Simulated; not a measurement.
Pa under changes of volume

One of the cells (25.441 Å³/atom); the others are scaled copies at fixed shape and fractional positions:

```
Pa
1.0
    -1.97550    1.97550    1.62972
     1.97550   -1.97550    1.62972
     1.97550    1.97550   -1.62972
Pa
1
Direct
  0.00000 0.00000 0.00000
```

| Quantity | Value |
| --- | --- |
| Program | unnamed code |
| Functional | PBE |
| Potentials or basis | all-electron LAPW, scalar-relativistic |
| Cutoff | 219 eV (chosen from the basis error) |
| Basis error allowed | 0.0005 eV/atom |
| k mesh | 11 × 11 × 11 |
| Occupations | fermi-dirac, width 0.05 eV |
| Spin | no spin polarisation |

| volume (Å³/atom) | energy over the lowest point (meV/atom) | pressure (GPa) |
| --- | --- | --- |
| 23.944 | ? | ? |
| 24.443 | 0.33 | 1.1 |
| 24.942 | 0.00 | -0.8 |
| 25.441 | 5.60 | -2.6 |
| 25.939 | 16.65 | -4.3 |
| 26.438 | 32.67 | -5.8 |

Q: What does the run at 23.944 Å³/atom give?

A: Energy over the lowest point 7.07 meV/atom; pressure 3.3 GPa.

Worked out: A Birch-Murnaghan fit of order 3 (a polynomial in V^(-2/3)) to the other rows has its minimum at 24.72 Å³/atom with B0 = V·E''(V) = 99 GPa and B' = 3.5 at fixed shape and positions, which overstates the stiffness. It gives 7.18 meV/atom at 23.944 Å³/atom, against the run's 7.07, and -dE/dV = 3.3 GPa, against 3.3.

Energies are extrapolated to zero smearing.

Caveats: an open f shell can end in a state above the lowest.

Timing: 6 timed runs behind this (PBE single point) took 5.3 to 5.7 s of wall time each (median 5.6 s), on 2 threads of Intel Xeon 6975P-C (Granite Rapids). Launch command: `dft run input.yaml --threads 2 --pin off --max-ram 5120MiB --backend cpu --events-out ev --progress --plain --runs-dir out`. The hosts were shared, and the program was a development build.
